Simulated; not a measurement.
# NbRu3 (Pm-3m): a series of runs

The runs below take NbRu3 through relaxation of cell and atoms, with r2SCAN+U.

All numbers are computed with an electronic-structure code; they aren't measurements. Logs are shortened: lines on timing, memory, paths and dates and some standing lists are left out, and cuts for length are marked.

**1. The crystal as given**

Symmetry: Pm-3m, No. 221, cubic system. The conventional cell has a = 3.885 Å, b = 3.885 Å, c = 3.885 Å, α = 90.00°, β = 90.00°, γ = 90.00°. Ru (site symmetry 4/mmm) is surrounded by 8 Ru at 2.75 Å and 4 Nb at 2.75 Å. Nb (site symmetry m-3m) has 12 Ru at 2.75 Å as nearest neighbours.

The cell comes from a database or a generator and needn't be the stable form of this composition.

**2. Relaxation of cell and atoms, r2SCAN+U**

The input, input.yaml:

```yaml
crystal:
  lattice:
    - [3.88511099, 0.0, 0.0]
    - [0.0, 3.88511099, 0.0]
    - [0.0, 0.0, 3.88511099]
  atoms:
    - { symbol: Ru, position: [0.5, 0.0, 0.5] }
    - { symbol: Ru, position: [0.5, 0.5, 0.0] }
    - { symbol: Ru, position: [0.0, 0.5, 0.5] }
    - { symbol: Nb, position: [0.0, 0.0, 0.0] }
hamiltonian:
  xc: r2scan
  pseudopotentials: { kind: paw }
  hubbard:
    sites:
      - { species: Nb, l: d, u_eff: 4.0 }
      - { species: Ru, l: d, u_eff: 4.0 }
kpoints:
  mp_grid: { grid: [5, 5, 5] }
scf:
  occupations: { method: fermi_dirac, width: 0.05 }
output:
  forces: true
  stress: true
  eigenvalues: true
relax:
  f_tol: 0.01
  max_steps: 40
  cell: { stress_tol: 0.05 }
```

Potentials or basis: built-in PAW.

Started as:

```console
> dft run input.yaml --threads 2 --pin off --max-ram 5632MiB --backend cpu --events-out ev --progress --plain --runs-dir out
```

What it wrote:

```text
Warning: RAYON_NUM_THREADS=2 ignored (pool sized by the plan → 2); use --threads N
Ru: projections on atomic orbitals take those of the free atom [Ar 3d10] 4s2 4p6 4d7 5s1, of charge +0.00 (hamiltonian.pseudopotentials.projection_atoms); the dataset's partial waves leave at most 8.1e-6 of an orbital's norm unspanned inside its sphere
Nb: projections on atomic orbitals take those of the free atom [Ar 3d10] 4s2 4p6 4d4 5s1, of charge +0.00 (hamiltonian.pseudopotentials.projection_atoms); the dataset's partial waves leave at most 4.9e-6 of an orbital's norm unspanned inside its sphere
Engine: dft, aarch64-unknown-linux-gnu
Pseudopotentials: kind: paw
Pseudopotential: Ru, paw, valence charge 16, recommended cutoff 500 eV (meta_gga), Ru.paw
Pseudopotential: Nb, paw, valence charge 13, recommended cutoff 500 eV (meta_gga), Nb.paw
Functional definition: r2SCAN
  parameter k0 = 0.174
  parameter k1 = 0.065
  parameter a1 = 4.9479
  exchange = r2scan_x(k0 = k0, k1 = k1, a1 = a1)
  correlation = r2scan_c
Crystal: 4 atoms, lattice volume = 58.642 Å³
Basis set: ecut = 500 eV, 1503 PW (Γ), exchange–correlation on 120×120×120 points (64 copies of the dense FFT grid, shifted against one another)
Bands: 37, of which v1, the nominal top of the filled ones, is band 31 counted from 1 (30 counted from 0)
Symmetry: 48 space group operations
Space group: Pm-3m (ITA 221), of the structure as read, at distance tolerance 3.9e-5 Å
k-points: 10 of 125
Non-local potential: Ru, projectors of the file, l = 0: 3, l = 1: 2, l = 2: 2, l = 3: 1
Non-local potential: Nb, projectors of the file, l = 0: 3, l = 1: 2, l = 2: 2, l = 3: 1
PAW form: soft (Blöchl's): semilocal exchange-correlation on the pseudo side does not see the compensation charge
PAW frozen core: Ru, regenerated for the run's functional (the file was generated under x = pbe(κ = 0.804, μ = 0.2195149727645171), c = pbe(β = 0.06672455060314922))
PAW frozen core: Nb, regenerated for the run's functional (the file was generated under x = pbe(κ = 0.804, μ = 0.2195149727645171), c = pbe(β = 0.06672455060314922))
PAW one-centre angular grid: Ru, 590 points (default); XC on 160 Gauss nodes
PAW one-centre angular grid: Nb, 590 points (default); XC on 160 Gauss nodes
Initial density: superposition of atomic densities (chi_scale 0.1, normalization cell, long waves kept (reshape's long-wave potential 0.00 eV rms))
Initial wavefunctions: pseudopotential atomic-orbital guess
Functional: x = r2scan, c = r2scan; τ floored in thin density (d = 2e-4 eV/Å³)
SCF iter   1: F=—  HF=-22221.225737 eV  |F-HF|=—  |Δ(HF+E_count)|=         —  Δρ=1.10e-1  dr2=7.08e0  dr2_τ=2.29e-1  ethr=3.10e-3  ⟨swp⟩=4.9  Hψ=1169  notcnv=0
preconditioner: auto → Kerker (q_TF=auto, 2.746 Å⁻¹)  [metal: Δε(μ)=0.007 eV  Ē_g=5.113 eV  σ=0.050 eV  W_gap=0.04  n_scr=18 (ndim 8)  ℏωp=26.1 eV  f_vac=0.000  D(μ)=4.99/eV (n_scr^D=56)]
SCF iter   2: F=—  HF=-22219.753326 eV  |F-HF|=—  |Δ(HF+E_count)|=    1.47e0  Δρ=4.59e-2  dr2=1.32e0  dr2_τ=1.76e-1  ethr=3.10e-3  ⟨swp⟩=2.0  Hψ=728  notcnv=0  defer=12
SCF iter   3: F=—  HF=-22219.871922 eV  |F-HF|=—  |Δ(HF+E_count)|=   1.19e-1  Δρ=2.65e-2  dr2=3.89e-1  dr2_τ=2.49e-2  ethr=2.17e-3  ⟨swp⟩=2.6  Hψ=539  notcnv=0  defer=12
SCF iter   4: F=—  HF=-22219.957333 eV  |F-HF|=—  |Δ(HF+E_count)|=   8.54e-2  Δρ=1.11e-2  dr2=3.80e-2  dr2_τ=5.04e-3  ethr=6.38e-4  ⟨swp⟩=2.2  Hψ=677  notcnv=0  defer=12
SCF iter   5: F=—  HF=-22219.984169 eV  |F-HF|=—  |Δ(HF+E_count)|=   2.68e-2  Δρ=4.86e-3  dr2=1.64e-2  dr2_τ=1.54e-3  ethr=6.23e-5  ⟨swp⟩=2.0  Hψ=626  notcnv=0  defer=12
SCF iter   6: F=—  HF=-22219.985064 eV  |F-HF|=—  |Δ(HF+E_count)|=   8.95e-4  Δρ=1.16e-3  dr2=5.33e-4  dr2_τ=8.00e-5  ethr=2.69e-5  ⟨swp⟩=2.1  Hψ=530  notcnv=0  defer=12
SCF iter   7: F=—  HF=-22219.985367 eV  |F-HF|=—  |Δ(HF+E_count)|=   3.02e-4  Δρ=5.27e-4  dr2=5.33e-5  dr2_τ=4.79e-6  ethr=8.74e-7  ⟨swp⟩=2.3  Hψ=515  notcnv=0  defer=12
SCF iter   8: F=—  HF=-22219.985438 eV  |F-HF|=—  |Δ(HF+E_count)|=   7.08e-5  Δρ=1.51e-4  dr2=4.85e-6  dr2_τ=7.97e-7  ethr=8.73e-8  ⟨swp⟩=2.0  Hψ=649  notcnv=0  defer=12
SCF iter   9: F=—  HF=-22219.985444 eV  |F-HF|=—  |Δ(HF+E_count)|=   6.88e-6  Δρ=3.08e-5  dr2=2.86e-7  dr2_τ=1.77e-8  ethr=7.96e-9  ⟨swp⟩=2.1  Hψ=527  notcnv=0  defer=12
SCF iter  10: F=-22219.985445 eV  HF=-22219.985445 eV  |F-HF|=2.39e-8  |Δ(HF+E_count)|=   5.66e-7  Δρ=8.85e-6  dr2=3.36e-8  dr2_τ=2.01e-9  ethr=1.64e-10  ⟨swp⟩=8.0  Hψ=1491  notcnv=0
SCF 1 converged in 10 iterations: F = -22219.985445 eV  dr2 = 3.36e-8
relax step   1: F+E_penalty+E_count = -22219.98544498 eV  Δ(F+E_penalty+E_count) = +0.000e0 eV  max|allowed force component| = 6.035e-29 eV/Å  Δτ_max = 0.0000 Å  P = -2.613 GPa  Ω = 58.642 Å³  (10 SCF iters, dr2 threshold 1.00e-7 eV, accepted)
Crystal: 4 atoms, lattice volume = 57.224 Å³
Basis set: ecut = 500 eV, 1419 PW (Γ), exchange–correlation on 120×120×120 points (64 copies of the dense FFT grid, shifted against one another)
Initial density: handed on by an earlier stage of this run
[... 39 lines left out ...]
preconditioner: auto → Kerker (q_TF=auto, 2.751 Å⁻¹)  [metal: Δε(μ)=0.100 eV  Ē_g=5.028 eV  σ=0.050 eV  W_gap=0.43  n_scr=18 (ndim 8)  ℏωp=26.2 eV  f_vac=0.000  D(μ)=3.35/eV (n_scr^D=26)]
SCF iter   2: F=—  HF=-22219.989983 eV  |F-HF|=—  |Δ(HF+E_count)|=   3.82e-7  Δρ=2.10e-5  dr2=3.91e-8  dr2_τ=3.00e-8  ethr=1.82e-10  ⟨swp⟩=2.1  Hψ=622  notcnv=0
SCF iter   3: F=—  HF=-22219.989983 eV  |F-HF|=—  |Δ(HF+E_count)|=   4.68e-8  Δρ=3.50e-6  dr2=9.51e-9  dr2_τ=2.68e-9  ethr=6.40e-11  ⟨swp⟩=2.1  Hψ=546  notcnv=0
SCF iter   4: F=—  HF=-22219.989983 eV  |F-HF|=—  |Δ(HF+E_count)|=  1.93e-10  Δρ=1.21e-6  dr2=1.34e-9  dr2_τ=9.47e-11  ethr=1.56e-11  ⟨swp⟩=1.1  Hψ=372  notcnv=0
SCF iter   5: F=-22219.989983 eV  HF=-22219.989983 eV  |F-HF|=1.09e-11  |Δ(HF+E_count)|=  3.64e-11  Δρ=2.20e-7  dr2=3.27e-11  dr2_τ=3.64e-12  ethr=1.00e-12  ⟨swp⟩=3.1  Hψ=1545  notcnv=0
SCF 5 converged in 5 iterations: F = -22219.989983 eV  dr2 = 3.27e-11
relax step   5: F+E_penalty+E_count = -22219.98998259 eV  Δ(F+E_penalty+E_count) = +4.432e-4 eV  max|allowed force component| = 4.207e-29 eV/Å  Δτ_max = 0.0000 Å  P = -0.005 GPa  Ω = 58.084 Å³  stress off target by 4.86e-3 GPa  SCF on the basis re-selected at this cell (its energy is not comparable with the rows above)  (5 SCF iters)
basis re-selected at this cell: Δ(F+E_penalty+E_count) = +4.432e-4 eV, ΔP = -0.006 GPa vs the last step (what re-selecting the basis moved, of the pressure what is left beyond the Pulay correction that the steps carried, after the strain that the cell walked since its last selection, with what the two solves' SCF thresholds leave and, on support functions, any second-order correction that the steps lacked; it is no measure of the basis error at this ecutwfc). This SCF's stress stands 4.86e-3 GPa from its target on what of the cell is left free (relax.cell.stress_tol is 5.00e-2 GPa) and its largest allowed force component is 4.21e-29 eV/Å (relax.f_tol is 1.00e-2 eV/Å): within both
SCF converged after 5 iterations
Free energy (F): -22219.989983 eV
Harris-Foulkes:  -22219.989983 eV  (|F-HF|=1.09e-11)
Internal energy: -22219.960744 eV  (E = F + TS)
E sigma→0 (E₀):  -22219.975363 eV
Entropy (-TS):   -0.029238 eV (-7.310 meV/atom)
Fermi energy:    21.402708 eV
--- Per-component energies (eV) ---
  E_band       = -300.095048
  E_kinetic    = 1946.658363
  E_local      = -4632.063099  (includes V_loc(G=0)·N_el)
  E_nonlocal   = 1151.757510
  E_hartree    = 1510.271149
  E_xc         = -724.298163
  E_vxc        = -1040.222782  (∫ρ·V_xc dr)
  E_hubbard    = 15.865896  (on-site DFT+U / exact-exchange correction)
  E_vhub       = -20.494371  (the Hubbard potential's part of the band-sum identity)
  E_paw        = -13529.561126  (= ΣΔE_a)
  E_vpaw       = -797.775065  (= ΣTr[D̂ρ^β])
  E_aug_tail   = 0.000294  (compensation charges beyond the density's cutoff)
  E_vtau       = 71.501514  (kinetic-family band-sum trace: ∫τ·v_τ [+ j·A + Jᵃ·Aᵃ] dr)
  E_ewald      = -7957.466270
  E_core_change = -1.125298  (= ΣΔE_core)
  E_smearing   = -0.029238  (= −TS)
  E_closure    = 0.000000  (closes the sum)
  Σ components = -22219.989983   (vs F -22219.989983, Δ=0.00e0)
--- Forces (eV/Å), atoms counted from 1 ---
  atom   1  Ru    -0.00000000     0.00000000     0.00000000
  atom   2  Ru    -0.00000000    -0.00000000     0.00000000
  atom   3  Ru    -0.00000000     0.00000000    -0.00000000
  atom   4  Nb    -0.00000000     0.00000000    -0.00000000
  max |Σ_I F_I| component: 8.62e-29 eV/Å
--- Stress (GPa, compression-positive) ---
       -0.004856       0.000000       0.000000
        0.000000      -0.004856      -0.000000
        0.000000      -0.000000      -0.004856
  P = ⅓ Tr σ = -0.0049 GPa (-0.049 kbar)
--- Band table (eV; the first three rows and the last of 10) ---
  k-point 0: bands = ["-52.1807", "-52.0198", "-52.0198", "-36.0101", "-21.7068", "-21.7068", "-21.7068", "-21.3406", "-21.3406", "-21.3406", "-21.0407", "-21.0407", "-21.0407", "-11.2508", "-11.2508", "-11.2508", "14.2370", "15.1698", "15.5457", "15.5457", "15.8745", "15.8745", "15.8745", "19.3211", "19.3211", "19.3211", "21.6294", "21.6294", "23.4477", "24.0543", "24.0543", "24.0543", "25.3401", "25.3401", "25.9652", "25.9652", "25.9652"]
  k-point 1: bands = ["-52.1671", "-52.0318", "-52.0213", "-36.0082", "-21.6714", "-21.6714", "-21.6486", "-21.3538", "-21.3538", "-21.3441", "-21.1023", "-21.0646", "-21.0646", "-11.2866", "-11.2649", "-11.2649", "14.8092", "15.5484", "15.8995", "16.0032", "16.1313", "16.2958", "16.2958", "18.8891", "19.5758", "19.5758", "21.1568", "21.6692", "22.1807", "22.1807", "22.9021", "23.9597", "24.0560", "24.3812", "24.3812", "24.9680", "25.0637"]
  k-point 2: bands = ["-52.1369", "-52.0596", "-52.0237", "-36.0035", "-21.5923", "-21.5923", "-21.5047", "-21.3975", "-21.3975", "-21.3498", "-21.2513", "-21.1023", "-21.1023", "-11.3451", "-11.2872", "-11.2872", "16.1233", "16.3792", "16.5461", "16.8547", "17.0283", "17.4747", "17.4747", "17.8971", "19.4358", "19.4358", "20.3363", "20.6422", "20.6422", "21.1995", "21.3256", "22.1574", "22.9144", "22.9144", "23.8019", "24.0589", "24.5009"]
  k-point 9: bands = ["-52.0847", "-52.0706", "-52.0706", "-36.0335", "-21.7912", "-21.6803", "-21.6803", "-21.6727", "-21.1578", "-21.1578", "-21.1431", "-21.0352", "-21.0352", "-11.2963", "-11.2767", "-11.2767", "15.5415", "16.1294", "16.2859", "16.2859", "18.6444", "18.8748", "18.8748", "19.2776", "19.2776", "19.4363", "19.5420", "19.5420", "21.4857", "21.4857", "21.7654", "22.2649", "23.5563", "24.1090", "24.1090", "24.9165", "24.9165"]
Occupation matrices written to <dir>
--- Relaxed structure (4 steps of the walk, 3 accepted, 1 SCFs on fresh bases) ---
  F+E_penalty+E_count = -22219.98998259 eV   max|allowed force component| = 4.207e-29 eV/Å   (the final SCF, on the basis selected at the relaxed cell)
  cell:  # Å, volume = 58.0844 Å³
    - [3.872754409344625, -2.5679065925163143e-34, 6.419766481290786e-35]
    - [-3.851859888774472e-34, 3.872754409344625, -1.6049416203226965e-35]
    - [1.925929944387236e-34, -1.6049416203226965e-35, 3.872754409344625]
  atoms:
    - { symbol: Ru, position: [0.49999999999999994, 2.999844291489728e-48, 0.49999999999999994] }
    - { symbol: Ru, position: [0.49999999999999994, 0.49999999999999994, -5.292074125982547e-49] }
    - { symbol: Ru, position: [1.1327176841370725e-47, 0.49999999999999994, 0.49999999999999994] }
    - { symbol: Nb, position: [-2.67108313621639e-47, 8.805768580933156e-49, -2.935256193644385e-49] }
```

Run time: 11 s. Hardware: 2 threads of Arm Neoverse V2, shared host; peak memory 0.47 GiB.

Results:

| Property | Result |
| --- | --- |
| Free energy | -22219.9900 eV |
| Relaxed volume | 14.52 Å³/atom |
| Relaxed cell | a = 3.873 Å, b = 3.873 Å, c = 3.873 Å, α = 90.00°, β = 90.00°, γ = 90.00° |
| Space group after relaxing (to 0.05 Å) | Pm-3m (No. 221) |
| Energy gained by relaxing | 1.1 meV/atom |
| Ionic steps | 4 |
| Pressure after relaxing | 0.0 GPa |
| Band gap on the k mesh | none (metal or under the smearing width) |

Step by step:
```
step  energy change (eV)  largest force (eV/Å)  volume (Å³)
   1              0.0000                0.0000        58.64
   2             -0.0050                0.0000        58.10
   3             -0.0050                0.0000        58.08
   4             -0.0045                0.0000        58.08
```

Final structure:
```xyz
4
Lattice="3.8728 0.0000 0.0000 0.0000 3.8728 0.0000 0.0000 0.0000 3.8728" Properties=species:S:1:pos:R:3 pbc="T T T"
Ru    1.9364    0.0000    1.9364
Ru    1.9364    1.9364    0.0000
Ru    0.0000    1.9364    1.9364
Nb    0.0000    0.0000    0.0000
```

Levels at points of the mesh, in eV from the Fermi level:
```csv
k point,band 28,band 29,band 30,band 31,band 32,band 33
"(0.00, 0.00, 0.00)",0.23,2.04,2.65,2.65,2.65,3.94
```

Eigenvalues of the final occupation matrices:
```csv
site,spin,trace,eigenvalues
site 1,1,3.71,0.67 0.68 0.68 0.83 0.84
site 2,1,3.71,0.67 0.68 0.68 0.83 0.84
site 3,1,3.71,0.67 0.68 0.68 0.83 0.84
site 4,1,1.94,0.34 0.34 0.42 0.42 0.42
```

Caveat: the plane-wave basis is chosen anew once the cell has moved, so the energies of steps on either side of that aren't comparable; U without spin polarisation on a metal has little footing; the PAW data sets come from PBE, with cores solved anew for the run's functional, which leaves a small shift of forces and pressure; the U is typed as a test and isn't derived for this compound.

**3. Relaxation of cell and atoms, r2SCAN+U**

Changes to input.yaml since step 2:

```diff
@@ -15,4 +15,4 @@
     sites:
-      - { species: Nb, l: d, u_eff: 4.0 }
-      - { species: Ru, l: d, u_eff: 4.0 }
+      - { species: Nb, l: d, u_eff: 5.0 }
+      - { species: Ru, l: d, u_eff: 5.0 }
 kpoints:
@@ -25,2 +25,6 @@
   eigenvalues: true
+  write_density: true
+  write_potential: true
+  elf: true
+  volumetric_format: npy
 relax:
```

Potentials or basis: built-in PAW.

Started as:

```console
> dft run input.yaml --threads 2 --pin off --max-ram 5632MiB --backend cpu --events-out ev --progress --plain --runs-dir out
```

It took 14 s on 2 threads of Arm Neoverse V2, shared host; peak memory 0.47 GiB.

The run converged. Its results:

| Property | Result |
| --- | --- |
| Free energy | -22216.0520 eV |
| Relaxed volume | 14.54 Å³/atom |
| Relaxed cell | a = 3.875 Å, b = 3.875 Å, c = 3.875 Å, α = 90.00°, β = 90.00°, γ = 90.00° |
| Space group after relaxing (to 0.05 Å) | Pm-3m (No. 221) |
| Energy gained by relaxing | 0.7 meV/atom |
| Ionic steps | 5 |
| Pressure after relaxing | 0.0 GPa |
| Band gap on the k mesh | none (metal or under the smearing width) |

Step by step:
| step | energy change (eV) | largest force (eV/Å) | volume (Å³) |
| --- | --- | --- | --- |
| 1 | 0.0000 | 0.0000 | 58.64 |
| 2 | -0.0034 | 0.0000 | 58.19 |
| 3 | -0.0030 | 0.0000 | 58.19 |
| 4 | -0.0030 | 0.0000 | 58.18 |
| 5 | -0.0030 | 0.0000 | 58.18 |

Final structure:
```
CELL_PARAMETERS angstrom
3.87482 0.00000 0.00000
0.00000 3.87482 0.00000
0.00000 0.00000 3.87482
ATOMIC_POSITIONS crystal
Ru 0.50000 0.00000 0.50000
Ru 0.50000 0.50000 0.00000
Ru 0.00000 0.50000 0.50000
Nb 0.00000 0.00000 0.00000
```

Levels at points of the mesh, in eV from the Fermi level:
| k point | band 28 | band 29 | band 30 | band 31 | band 32 | band 33 |
| --- | --- | --- | --- | --- | --- | --- |
| (0.00, 0.00, 0.00) | 0.07 | 2.07 | 2.72 | 2.72 | 2.72 | 3.96 |

Eigenvalues of the final occupation matrices:
```csv
site,spin,trace,eigenvalues
site 1,1,3.72,0.67 0.68 0.68 0.85 0.85
site 2,1,3.72,0.67 0.68 0.68 0.85 0.85
site 3,1,3.72,0.67 0.68 0.68 0.85 0.85
site 4,1,1.90,0.32 0.32 0.42 0.42 0.42
```

Caveat: the plane-wave basis is chosen anew once the cell has moved, so the energies of steps on either side of that aren't comparable; U without spin polarisation on a metal has little footing; the PAW data sets come from PBE, with cores solved anew for the run's functional, which leaves a small shift of forces and pressure; the U is typed as a test and isn't derived for this compound.

**4. Relaxation of cell and atoms, r2SCAN+U**

Changes to input.yaml since step 3:

```diff
@@ -15,4 +15,4 @@
     sites:
-      - { species: Nb, l: d, u_eff: 5.0 }
-      - { species: Ru, l: d, u_eff: 5.0 }
+      - { species: Nb, l: d, u_eff: 6.0 }
+      - { species: Ru, l: d, u_eff: 6.0 }
 kpoints:
@@ -25,6 +25,2 @@
   eigenvalues: true
-  write_density: true
-  write_potential: true
-  elf: true
-  volumetric_format: npy
 relax:
```

Started as:

```console
> dft run input.yaml --threads 2 --pin off --max-ram 5632MiB --backend cpu --events-out ev --progress --plain --runs-dir out
```

Wall time 10 s (2 threads of Arm Neoverse V2, shared host); peak memory 0.47 GiB.

The run converged. Its results:

```yaml
Free_energy: -22212.1851 eV
Relaxed_volume: 14.60 Å³/atom
Relaxed_cell: a = 3.879 Å, b = 3.879 Å, c = 3.879 Å, α = 90.00°, β = 90.00°, γ = 90.00°
Space_group_after_relaxing_to_0.05_Å: Pm-3m (No. 221)
Energy_gained_by_relaxing: 0.2 meV/atom
Ionic_steps: 3
Pressure_after_relaxing: 0.0 GPa
Band_gap_on_the_k_mesh: none (metal or under the smearing width)
```

The path:
```csv
step,energy change (eV),largest force (eV/Å),volume (Å³)
1,0.0000,0.0000,58.64
2,-0.0012,0.0000,58.38
3,-0.0009,0.0000,58.38
```

Final structure:
```
CELL_PARAMETERS angstrom
3.87932 0.00000 0.00000
0.00000 3.87932 0.00000
0.00000 0.00000 3.87932
ATOMIC_POSITIONS crystal
Ru 0.50000 0.00000 0.50000
Ru 0.50000 0.50000 0.00000
Ru 0.00000 0.50000 0.50000
Nb 0.00000 0.00000 0.00000
```

Levels at points of the mesh, in eV from the Fermi level:
| k point | band 28 | band 29 | band 30 | band 31 | band 32 | band 33 |
| --- | --- | --- | --- | --- | --- | --- |
| (0.00, 0.00, 0.00) | -0.15 | 2.09 | 2.89 | 2.89 | 2.89 | 4.00 |

Eigenvalues of the final occupation matrices:
```
  site  spin  trace               eigenvalues
site 1     1   3.75  0.66 0.66 0.68 0.86 0.88
site 2     1   3.75  0.66 0.66 0.68 0.86 0.88
site 3     1   3.75  0.66 0.66 0.68 0.86 0.88
site 4     1   1.86  0.31 0.31 0.41 0.41 0.41
```

Caveat: the plane-wave basis is chosen anew once the cell has moved, so the energies of steps on either side of that aren't comparable; U without spin polarisation on a metal has little footing; the PAW data sets come from PBE, with cores solved anew for the run's functional, which leaves a small shift of forces and pressure; the U is typed as a test and isn't derived for this compound.

**5. The runs side by side**

```tsv
U	gap on the mesh (eV)	pressure (GPa)	relaxed volume (Å³/atom)
Nb d U = 4 eV, Ru d U = 4 eV	none	0.0	14.52
Nb d U = 5 eV, Ru d U = 5 eV	none	0.0	14.54
Nb d U = 6 eV, Ru d U = 6 eV	none	0.0	14.60
```

Alike in all rows: task relaxation of cell and atoms; level r2SCAN+U; potentials or basis built-in PAW; no spin polarisation; cell relaxed; k mesh 5 × 5 × 5; cutoff (eV) 500; smearing fermi-dirac 0.05 eV.

Caveats: the plane-wave basis is chosen anew once the cell has moved, so the energies of steps on either side of that aren't comparable; U without spin polarisation on a metal has little footing; the PAW data sets come from PBE, with cores solved anew for the run's functional, which leaves a small shift of forces and pressure; the U is typed as a test and isn't derived for this compound.

Absolute energies hang on the potentials; compare differences alone.
